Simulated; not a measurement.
## CaHI: the effect of functional

Crystal: CaHI.

```
CELL_PARAMETERS angstrom
4.07100 0.00000 0.00000
0.00000 4.07100 0.00000
0.00000 0.00000 8.94100
ATOMIC_POSITIONS crystal
I 0.50000 0.00000 0.32500
I 0.00000 0.50000 0.67500
Ca 0.50000 0.00000 0.84000
Ca 0.00000 0.50000 0.16000
H 0.50000 0.50000 0.00000
H 0.00000 0.00000 0.00000
```

Alike in all runs:

```yaml
Program: an electronic-structure code
Task: band structure
Potentials_or_basis: built-in PAW
Cutoff: "420 eV (not typed: the program's choice for these potentials)"
k_mesh: 7 × 7 × 3
Occupations: fermi-dirac, width 0.05 eV
Spin: no spin polarisation
```

```csv
functional,gap on the mesh (eV),pressure (GPa),largest force (eV/Å)
LDA,?,?,?
PBE,3.36,-1.1,0.92
PBEsol,3.25,-2.8,0.85
```

Question: What does the run with functional LDA give?

Answer: gap on the mesh 3.18 eV; pressure -4.2 GPa; largest force 0.82 eV/Å.

Caveats: spin-orbit coupling is left out, which moves the levels of the heavy elements; the PAW data sets come from PBE, with cores solved anew for the run's functional, which leaves a small shift of forces and pressure (some runs); the k mesh misses the band edges, so the gap on the mesh is wider than the one along the path (some runs).

Wall time of the runs with 6 atoms in the input: PBEsol band structure, 27 s; PBE band structure, 32 s; LDA band structure, 46 s. They ran on 2 threads of Intel Xeon at 2.5 GHz (Skylake/Cascade Lake). Each time covers all that its run computed. The hosts were shared, so the times are rough. The program was a development build.
